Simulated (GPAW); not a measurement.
Crystal: TaRu.

```xyz
2
Lattice="3.1870 0.0000 0.0000 0.0000 3.1870 0.0000 0.0000 0.0000 3.1870" Properties=species:S:1:pos:R:3 pbc="T T T"
Ta    1.5935    1.5935    1.5935
Ru    0.0000    0.0000    0.0000
```

```yaml
Program: GPAW 26.7.0
Task: relaxation of cell and atoms
Functional: PBEsol
Potentials_or_basis: PAW data sets generated in the run's folder for this functional
Cutoff: 600 eV
Basis: pw
k_mesh: 8 × 8 × 8
Occupations: fermi-dirac, width 0.05 eV
Spin: no spin polarisation
```

At the start: pressure -10.6 GPa; volume 16.19 Å³/atom.

Where does the relaxation end?

Over 4 steps the energy falls by 23.0 meV/atom and the volume is 15.51 Å³/atom (-4.2 %); space group Pm-3m (No. 221, to 0.05 Å).

Step by step:
```
step  energy change (eV)  largest force (eV/Å)  pressure (GPa)  volume (Å³)
   1              0.0000                0.0000          -10.56        32.37
   2             -0.0360                0.0000           -5.17        31.64
   3             -0.0459                0.0000            0.28        30.98
   4             -0.0459                0.0000           -0.01        31.01
```

Final structure:
```
CELL_PARAMETERS angstrom
3.14186 0.00000 0.00000
0.00000 3.14186 0.00000
0.00000 0.00000 3.14186
ATOMIC_POSITIONS crystal
Ta 0.50000 0.50000 0.50000
Ru 0.00000 0.00000 0.00000
```

Caveat: the real-space grid changes only in steps as the cell moves.

Cost: the PBEsol cell relaxation behind this (2 atoms in its input) took 37 s of wall time on one thread of AMD EPYC 9R45 (Zen 5). The host was shared with other jobs, which can slow a run.
